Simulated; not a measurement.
# Sr₂NbN₃ — ⁸⁷Sr nuclear quadrupole resonance

Cell: a computed structure from the Materials Project (it need not be an observed phase), atoms as given.

Space group C2/c (No. 15); a = 6.0554, b = 11.2616, c = 12.6111 Å, β = 92.68°.

| site | Wyckoff | site symmetry | x | y | z |
| --- | --- | --- | --- | --- | --- |
| Sr1 | 8f | 1 | 0.2714 | 0.8844 | 0.5774 |
| Sr2 | 8f | 1 | 0.7398 | 0.7981 | 0.3581 |
| Nb | 8f | 1 | 0.7676 | 0.9986 | 0.1633 |
| N13 | 4e | 2 | 0.5000 | 0.9955 | 0.2500 |
| N15 | 4e | 2 | 0.5000 | 0.5903 | 0.2500 |
| N17 | 8f | 1 | 0.1626 | 0.8376 | 0.3759 |
| N21 | 8f | 1 | 0.7072 | 0.0934 | 0.0400 |

One atom of each set is listed; the run and its k-mesh use a cell of 24 atoms with edges of 6.39, 6.39, 12.61 Å.

Computed with an electronic-structure code: DFT, PBE, plane waves and PAW, scalar-relativistic, 420 eV cutoff, Γ-centred 5×5×3 k-points, Fermi–Dirac smearing 0.02 eV.

⁸⁷Sr: I = 9/2, Q = 305.0 mb (year-2017 value). Static lattice, zero field.

Question: Predict the zero-field ⁸⁷Sr lines of each site.

Answer: For I = 9/2 and η = 0 the lines are |C_Q|/24 times 1, 2, 3 and 4; η shifts the lowest up most. At large η the states mix, and weaker lines appear at sums of the main ones; lines under 5 % of the strongest are left out.

| site | atoms | V_zz (10²¹ V/m²) | C_Q (MHz) | η | line frequencies (MHz) |
| --- | --- | --- | --- | --- | --- |
| Sr1 | 4 | 4.27 | 31.5 | 0.97 | 3.20, 3.29, 4.70, 4.82, 6.49 |
| Sr2 | 4 | -2.86 | -21.1 | 0.63 | 1.72, 2.32, 2.42, 3.40 |

The largest force is 0.3 eV/Å, so the atoms aren't at the calculated equilibrium and relaxing them would move these values. Without spin–orbit coupling (the program notes it for Sr) the gradients can shift by some per cent, and by up to a factor of two, as the program warns.

A run of the calculation behind this (24 atoms in its input) took 77 s on one thread of Intel Xeon Platinum 8375C (Ice Lake), with a peak memory of 1.3 GiB. Command: `dft run input.yaml --threads 1 --pin off --max-ram 2560MiB --backend cpu --events-out ev --progress --plain --runs-dir out`. The host was shared, so the time is rough. The program was a development build.
